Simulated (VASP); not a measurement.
# PbI2 (P-3m1) in VASP: a series of runs, part 2 of 2

VASP 6.6.1. Earlier steps stand in the parts before.

### Step 3. Electric field gradients, LDA

This run uses another cell than the first one, of 41.79 Å³/atom, 0.859 times its volume.

File INCAR:

```
PREC = Accurate
ENCUT = 520
EDIFF = 1E-8
ISMEAR = 0
SIGMA = 0.01
LREAL = False
LASPH = True
NELM = 80
ALGO = Normal
ISIF = 2
LWAVE = False
LCHARG = False
GGA = CA
LEFG = True
NBANDS = 21
```

File KPOINTS:

```
Automatic mesh
0
Gamma
  6 6 4
```

File POSCAR:

```
PbI2
1.0
    4.5550000000      0.0000000000      0.0000000000
   -2.2775000000      3.9447457142      0.0000000000
    0.0000000000      0.0000000000      6.9770000000
Pb I
1 2
Direct
    0.0000000000      0.0000000000      0.0000000000
    0.6666666667      0.3333333333      0.7350000000
    0.3333333333      0.6666666667      0.2650000000
```

Potentials or basis: VASP PAW LDA potentials, release 64 (Pb_d, I).

The run is started by

```
$ cat potpaw_LDA.64/Pb_d/POTCAR potpaw_LDA.64/I/POTCAR > POTCAR
$ mpirun -np 1 vasp_std > vasp.out
```

OUTCAR:

```text
PREC = Accurate
   ENCUT = 520
   EDIFF = 1E-8
   ISMEAR = 0
   LREAL = False
   LASPH = True
   NELM = 80
   ISIF = 2
   GGA = CA

 ion  position               nearest neighbor table
   1  0.000  0.000  0.000-   2 3.21   3 3.21   3 3.21   2 3.21   2 3.21   3 3.21
   2  0.667  0.333  0.735-   1 3.21   1 3.21   1 3.21
   3  0.333  0.667  0.265-   1 3.21   1 3.21   1 3.21

  LATTYP: Found a hexagonal cell.
 ALAT       =     4.5550000000
 C/A-ratio  =     1.5317233809

  Lattice vectors:

 A1 = (   4.5550000000,   0.0000000000,   0.0000000000)
 A2 = (  -2.2775000000,   3.9447457142,   0.0000000000)
 A3 = (   0.0000000000,   0.0000000000,   6.9770000000)

Analysis of symmetry for initial positions (statically):
=====================================================================
 Subroutine PRICEL returns:
 Original cell was already a primitive cell.

 Routine SETGRP: Setting up the symmetry group for a
 hexagonal supercell.

 Subroutine GETGRP returns: Found 12 space group operations
 (whereof 12 operations were pure point group operations)
 out of a pool of 24 trial point group operations.

The static configuration has the point symmetry D_3d.

Analysis of symmetry for dynamics (positions and initial velocities):
=====================================================================
 Subroutine PRICEL returns:
 Original cell was already a primitive cell.

 Routine SETGRP: Setting up the symmetry group for a
 hexagonal supercell.

 Subroutine GETGRP returns: Found 12 space group operations
[... 162 lines left out ...]
      1     -13.5952      2.00000
      2     -13.5952      2.00000
      3     -13.5752      2.00000
      4     -13.5673      2.00000
      5     -13.5673      2.00000
      6      -9.7982      2.00000
[... 565 lines left out ...]
     20      10.0348      0.00000
     21      10.4868      0.00000

------------------------ aborting loop because EDIFF is reached ----------------------------------------

  FORCE on cell =-STRESS in cart. coord.  units (eV):
  Direction    XX          YY          ZZ          XY          YZ          ZX
  --------------------------------------------------------------------------------------
  -------------------------------------------------------------------------------------
  Total       -0.8079086     -0.8079086     -0.7529186     -0.0000000      0.0000000      0.0000000
  in kB      -10.3251579    -10.3251579     -9.6223792     -0.0000000      0.0000000      0.0000000
  external PRESSURE =     -10.0908983 kB  Pullay stress =       0.0000000 kB

 VOLUME and BASIS-vectors are now :
 -----------------------------------------------------------------------------
  energy-cutoff  :      520.00
  volume of cell :      125.36
      direct lattice vectors                 reciprocal lattice vectors
     4.555000000  0.000000000  0.000000000     0.219538968  0.126750882  0.000000000
    -2.277500000  3.944745714  0.000000000     0.000000000  0.253501765  0.000000000
     0.000000000  0.000000000  6.977000000     0.000000000  0.000000000  0.143328078

 POSITION                                       TOTAL-FORCE (eV/Angst)
 -----------------------------------------------------------------------------------
      0.00000      0.00000      0.00000         0.000000      0.000000      0.000000
      2.27750      1.31492      5.12809         0.000000      0.000000      0.056690
     -0.00000      2.62983      1.84891        -0.000000      0.000000     -0.056690
 -----------------------------------------------------------------------------------
    total drift:                               -0.000000     -0.000000      0.000000

  FREE ENERGIE OF THE ION-ELECTRON SYSTEM (eV)
  ---------------------------------------------------
  free  energy   TOTEN  =       -10.0271906798 eV

  energy  without entropy=      -10.0271906798  energy(sigma->0) =      -10.02719068

 Electric field gradients (V/A^2)
---------------------------------------------------------------------
 ion       V_xx      V_yy      V_zz      V_xy      V_xz      V_yz
---------------------------------------------------------------------
   1      -8.613    -8.615    17.228    -0.001     0.000    -0.000
   2      -2.347    -2.347     4.694     0.000    -0.000     0.000
   3      -2.347    -2.347     4.694     0.000    -0.000     0.000
---------------------------------------------------------------------

 Electric field gradients after diagonalization (V/A^2)
 (convention: |V_zz| > |V_xx| > |V_yy|)
----------------------------------------------------------------------
 ion       V_xx      V_yy      V_zz     asymmetry (V_yy - V_xx)/ V_zz
----------------------------------------------------------------------
   1      -8.615    -8.613    17.228       0.000
   2      -2.347    -2.347     4.694       0.000
   3      -2.347    -2.347     4.694       0.000
----------------------------------------------------------------------

           NMR quadrupolar parameters

 Cq : quadrupolar parameter    Cq=e*Q*V_zz/h
 eta: asymmetry parameters     (V_yy - V_xx)/ V_zz
 Q  : nuclear electric quadrupole moment in mb (millibarn)
----------------------------------------------------------------------
 ion       Cq(MHz)       eta       Q (mb)
----------------------------------------------------------------------
   1       0.042       0.000       1.000
   2       0.011       0.000       1.000
   3       0.011       0.000       1.000
----------------------------------------------------------------------
```

OSZICAR:

```text
N       E                     dE             d eps       ncg     rms          rms(c)
DAV:   1     0.227697440856E+03    0.22770E+03   -0.11622E+04  1008   0.117E+03
DAV:   2     0.116538066719E+02   -0.21604E+03   -0.20640E+03  1097   0.290E+02
DAV:   3    -0.940904421468E+01   -0.21063E+02   -0.20548E+02  1342   0.990E+01
DAV:   4    -0.101815392161E+02   -0.77250E+00   -0.77132E+00  1349   0.218E+01
DAV:   5    -0.102018613080E+02   -0.20322E-01   -0.20321E-01  1358   0.321E+00    0.365E+00
DAV:   6    -0.100409095725E+02    0.16095E+00   -0.36433E-01  1359   0.411E+00    0.244E+00
DAV:   7    -0.100286655003E+02    0.12244E-01   -0.13431E-01  1333   0.176E+00    0.942E-01
DAV:   8    -0.100272625924E+02    0.14029E-02   -0.18782E-02  1199   0.114E+00    0.177E-01
DAV:   9    -0.100271887315E+02    0.73861E-04   -0.21702E-03  1233   0.338E-01    0.673E-02
DAV:  10    -0.100271873107E+02    0.14209E-05   -0.19580E-04  1238   0.103E-01    0.250E-02
DAV:  11    -0.100271926817E+02   -0.53711E-05   -0.40349E-05  1405   0.343E-02    0.124E-02
DAV:  12    -0.100271906002E+02    0.20815E-05   -0.11216E-05  1324   0.226E-02    0.562E-03
DAV:  13    -0.100271906869E+02   -0.86681E-07   -0.67261E-07  1203   0.460E-03    0.177E-03
DAV:  14    -0.100271906798E+02    0.71095E-08   -0.46878E-08  1201   0.120E-03
   1 F= -.10027191E+02 E0= -.10027191E+02  d E =-.324543E-57
```

It took 84 s on 1 thread of Intel Xeon 8259CL, shared host; peak memory 0.24 GiB.

Results:

| Property | Result |
| --- | --- |
| Free energy | -10.0272 eV |
| Pressure | -1.0 GPa |
| Largest force | 0.057 eV/Å |
| Band gap on the k mesh | 2.03 eV, direct |

Forces on the atoms (eV/Å):
```
Pb   0.000  0.000  0.000
I    0.000  0.000  0.057
I    0.000  0.000 -0.057
```

Levels at points of the mesh, in eV from the valence-band top:
```
           k point  band 10  band 11  band 12  band 13  band 14  band 15  band 16  band 17  band 18  band 19
(0.00, 0.00, 0.00)    -1.02    -1.02    -0.92    -0.92    -0.70     2.30     3.25     3.25     6.15     7.35
(0.50, 0.00, 0.00)    -2.43    -2.11    -1.60    -0.76    -0.38     2.71     3.60     4.66     4.90     7.83
(0.00, 0.00, 0.50)    -1.16    -1.16    -0.74    -0.74     0.00     2.03     3.06     3.06     6.22     7.22
(0.50, 0.00, 0.50)    -1.90    -1.75    -1.37    -1.14    -0.66     3.09     3.63     4.07     5.67     7.37
```

Electric field gradients, principal values (V/Å²):
| atom | least | middle | greatest (by size) |
| --- | --- | --- | --- |
| 1 Pb | -8.613 | -8.615 | 17.228 |
| 2 I | -2.347 | -2.347 | 4.694 |
| 3 I | -2.347 | -2.347 | 4.694 |

Caveat: without QUAD_EFG the Cq values of the log hold for a quadrupole moment of 1 mb, not for the nuclei; spin-orbit coupling is left out, which moves the levels of the heavy elements. A k mesh can miss the band edges.
